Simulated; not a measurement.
Runs of the program on Mn3Si. The structure is cubic, space group Fm-3m (No. 225). Conventional cell: a = 5.722 Å, b = 5.722 Å, c = 5.722 Å, α = 90.00°, β = 90.00°, γ = 90.00°. Mn (site symmetry -43m) has 4 Mn at 2.48 Å and 4 Si at 2.48 Å as nearest neighbours. Mn (site symmetry m-3m) is surrounded by 8 Mn at 2.48 Å. Around Si (site symmetry m-3m) lie 8 Mn at 2.48 Å.

| task | level | cell | smearing | gap on the mesh (eV) | pressure (GPa) | moment (μB) | relaxed volume (Å³/atom) |
| --- | --- | --- | --- | --- | --- | --- | --- |
| relaxation of cell and atoms | PBE+D4 | relaxed | fermi-dirac 0.05 eV | none | 0.0 | 1.03 | 10.92 |
| single point | PBE | as given | gaussian 0.019 eV | none | -8.0 | 1.01 | - |
| single point | PBE | as given | gaussian 0.022 eV | none | -8.1 | 1.01 | - |
| relaxation of cell and atoms | PBE+D3(BJ) | relaxed | fermi-dirac 0.05 eV | - | 0.0 | 1.03 | (a) |
| single point | PBE | as given | gaussian 0.02 eV | none | -8.0 | 1.01 | - |
| single point | PBE | as given | gaussian 0.023 eV | none | -8.1 | 1.01 | - |
| single point | PBE | as given | gaussian 0.024 eV | none | -8.1 | 1.01 | - |
| single point | PBE | as given | gaussian 0.027 eV | none | -8.1 | 1.01 | - |
| single point | PBE | as given | gaussian 0.026 eV | none | -8.1 | 1.01 | - |
| relaxation of cell and atoms | BLYP+D4 | relaxed | fermi-dirac 0.05 eV | - | 0.0 | 1.04 | 11.02 |
| single point | PBE | as given | gaussian 0.021 eV | none | -8.0 | 1.01 | - |
| single point | PBE | as given | gaussian 0.028 eV | none | -8.1 | 1.01 | - |

Alike in all rows: potentials or basis built-in PAW; spin collinear, ferromagnetic start; k mesh 8 × 8 × 8; cutoff (eV) 420.

Question: Fill in the values left out.

Answer: (a) 10.91.

Caveats: the starting moments weren't kept; the plane-wave basis is chosen anew once the cell has moved, so the energies of steps on either side of that aren't comparable (some runs); pairwise dispersion overbinds metals, which lowers pressure and volume (some runs); the PAW data sets come from PBE, with cores solved anew for the run's functional, which leaves a small shift of forces and pressure (some runs).

A gap of «none» marks a metal or a gap under the smearing width.

Wall time of the runs with 4 atoms in the input: BLYP+D4 cell relaxation, 8.5 s; PBE single point (9 runs), 8.8 to 15 s each; PBE+D4 cell relaxation, 15 s; PBE+D3(BJ) cell relaxation, 15 s. They ran on 2 threads of AMD EPYC 9R45 (Zen 5) or Intel Xeon Platinum 8375C (Ice Lake). Launch command: `dft run input.yaml --threads 2 --pin off --max-ram 5632MiB --backend cpu --events-out ev --progress --plain --runs-dir out`. Each time covers all that its run computed. The hosts were shared with other jobs. The program was a development build.
